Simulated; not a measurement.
Crystal: Mo2N.

```
CELL_PARAMETERS angstrom
-2.10000 2.10000 4.00000
2.10000 -2.10000 4.00000
2.10000 2.10000 -4.00000
ATOMIC_POSITIONS crystal
Mo 0.74200 0.74200 0.00000
Mo 0.49200 0.99200 0.50000
Mo 0.00800 0.50800 0.50000
Mo 0.25800 0.25800 0.00000
N 0.75000 0.25000 0.50000
N 0.00000 0.00000 0.00000
```

Base run:

- Program: an electronic-structure code
- Functional: r2SCAN
- Potentials or basis: built-in PAW
- Cutoff: 500 eV
- Density cutoff: 2000 eV
- k mesh: 9 × 9 × 9
- Occupations: fermi-dirac, width 0.05 eV
- Spin: no spin polarisation
- Hubbard terms: Mo d U = 5 eV

Its results: band gap on the k mesh none (metal or under the smearing width); pressure 10.0 GPa; largest force 1.086 eV/Å.

Task: After a change of settings the same cell gave: band gap on the k mesh none (metal or under the smearing width); pressure 12.9 GPa; largest force 1.370 eV/Å. Which change was it?
A. functional from r2SCAN to PBEsol; cutoff from 500 eV to 420 eV; density cutoff from 2000 eV to 1680 eV; hubbard terms from Mo d U = 5 eV to Mo d U = 7 eV
B. hubbard terms from Mo d U = 5 eV to Mo d U = 6 eV
C. hubbard terms from Mo d U = 5 eV to Mo d U = 4 eV
D. hubbard terms from Mo d U = 5 eV to none; hubbard projectors from ortho-atomic (the default) to none

Result: B.

Caveats: U without spin polarisation on a metal has little footing; the PAW data sets come from PBE, with cores solved anew for the run's functional, which leaves a small shift of forces and pressure; forces of over 1 eV/Å show positions far from the minimum, so gaps and moduli don't describe the material at rest.

Not every run made on this cell is shown here.

Timing: 9 timed runs behind this (inputs of 6 atoms) took 24 s to 3.3 min of wall time each (median 57 s), on 2 threads of Arm Neoverse V1. Of these: PBEsol+U band structure, 24 s; r2SCAN band structure, 31 s. Launch command: `dft run input.yaml --threads 2 --pin off --max-ram 5632MiB --backend cpu --events-out ev --progress --plain --runs-dir out`. The times give a sense of scale, and aren't a controlled comparison. The hosts were shared, so the times are rough. The program was a development build.
